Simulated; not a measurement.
**A run on HgTe that went wrong**

The input below was meant for crystalline HgTe, with PBE, plane waves and PAW.

```yaml
crystal:
  lattice:
    - [4.6554375016, 0.0, 0.0]
    - [-2.3277187508, 4.0317271421, 0.0]
    - [0.0, 0.0, 10.42318864]
  atoms:
    - { symbol: Hg, position: [0.31614153, 0.31614153, 0.0] }
    - { symbol: Hg, position: [0.0, 0.68385847, 0.6666666667] }
    - { symbol: Hg, position: [0.68385847, 0.0, 0.3333333333] }
    - { symbol: Te, position: [0.48557095, 0.48557095, 0.5] }
    - { symbol: Te, position: [0.0, 0.51442905, 0.1666666667] }
    - { symbol: Te, position: [0.51442905, 0.0, 0.8333333333] }
basis:
  ecutwfc: 130
kpoints:
  mp_grid: { grid: [6, 6, 4] }
hamiltonian:
  xc: pbe
scf:
  occupations: { method: gaussian, width: 0.02 }
  max_iter: 65
output:
  forces: true
  stress: true
  eigenvalues: true
```

Command:

```bash
dft run input.yaml --threads 1 --pin off --max-ram 2560MiB --backend cpu --events-out ev --progress --plain --runs-dir out
```

The program printed (HF is the Harris–Foulkes energy, dr2 the density residual in eV):

```text
Warning: basis.ecutwfc = 130 eV is below the records' recommended 420 eV, and the density's cutoff is lower with it unless basis.ecutrho_ratio is high enough to keep the records' density cutoff: compare with a run at a higher cutoff
Pseudopotential: Hg, paw, valence charge 20, recommended cutoff 420 eV (normal)
Pseudopotential: Te, paw, valence charge 16, recommended cutoff 420 eV (normal)
Crystal: 6 atoms, lattice volume = 195.638 Å³
Basis set: ecut = 130 eV, 661 PW (Γ), exchange–correlation on 36×36×80 points (8 copies of the dense FFT grid, shifted against one another)
Bands: 65, of which v1, the nominal top of the filled ones, is band 54 counted from 1 (53 counted from 0)
Symmetry: 6 space group operations
Space group: P3121 (ITA 152), of the structure as read, at distance tolerance 5.8e-5 Å
k-points: 24 of 144 (time reversal used)
Initial density: superposition of atomic densities, corrected by the library's trained network
SCF iter   1: HF=-61892.781491 eV  Δρ=4.31e-1  dr2=2.67e2
SCF iter   2: HF=-61760.570514 eV  Δρ=2.08e-1  dr2=5.14e1
SCF iter   3: HF=-61727.432894 eV  Δρ=2.84e-2  dr2=9.55e-1
automatic band count: iteration 3 solves 63 bands in place of 65: the levels show a gap, and the empty bands left out lie too high to hold charge; the band table lists the bands solved (type scf.n_extra_bands for more)
SCF iter   4: HF=-61727.105561 eV  Δρ=4.02e-3  dr2=3.95e-2
automatic band count: iteration 4 solves 62 bands in place of 63: the levels show a gap, and the empty bands left out lie too high to hold charge; the band table lists the bands solved (type scf.n_extra_bands for more)
   ...
SCF iter   7: HF=-61727.102833 eV  Δρ=4.05e-5  dr2=4.18e-6
SCF iter   8: HF=-61727.102722 eV  Δρ=1.24e-5  dr2=5.12e-7
SCF iter   9: F=-61727.102722 eV  HF=-61727.102722 eV  Δρ=3.94e-6  dr2=4.96e-8
SCF 1 converged in 9 iterations: F = -61727.102722 eV  dr2 = 4.96e-8
SCF converged after 9 iterations
Free energy (F): -61727.102722 eV
E sigma→0 (E₀):  -61727.102722 eV
Fermi energy:    8.825889 eV
--- Forces (eV/Å), atoms counted from 1 ---
  atom   1  Hg     0.18139410     0.31418380     0.00000000
  atom   2  Hg     0.18139410    -0.31418380     0.00000000
  atom   3  Hg    -0.36278821    -0.00000000    -0.00000000
  atom   4  Te    -1.92636696    -3.33656546    -0.00000000
  atom   5  Te    -1.92636696     3.33656546    -0.00000000
  atom   6  Te     3.85273393     0.00000000     0.00000000
--- Stress (GPa, compression-positive) ---
       -2.526064       0.000000      -0.000000
        0.000000      -2.526064      -0.000000
       -0.000000       0.000000       0.555535
  P = ⅓ Tr σ = -1.4989 GPa (-14.989 kbar)
```

**Question.** Which fault does the input hold?
A. Cartesian positions typed as fractional ones
B. A smearing that washes the moments out
C. A key that the program doesn't know
D. Two atoms' positions swapped
E. A cutoff far under the potentials' need

**Answer.** E. The plane waves can't represent the pseudo-wavefunctions. The cure is the recommended cutoff.

Fix (which also takes the iteration limit of the reference run):

```diff
 basis:
-  ecutwfc: 130
+  ecutwfc: 420
 scf:
-  max_iter: 65
```

Result of the mended run: a largest force of 0.145 eV/Å, a pressure of 1.05 GPa. The faulty run's energy lay 109 eV per atom higher.

The mended run took 78 s on 1 thread of AMD EPYC (Zen 3), on a shared host, peak memory 0.54 GiB.

This form isn't the usual stable structure of the compound.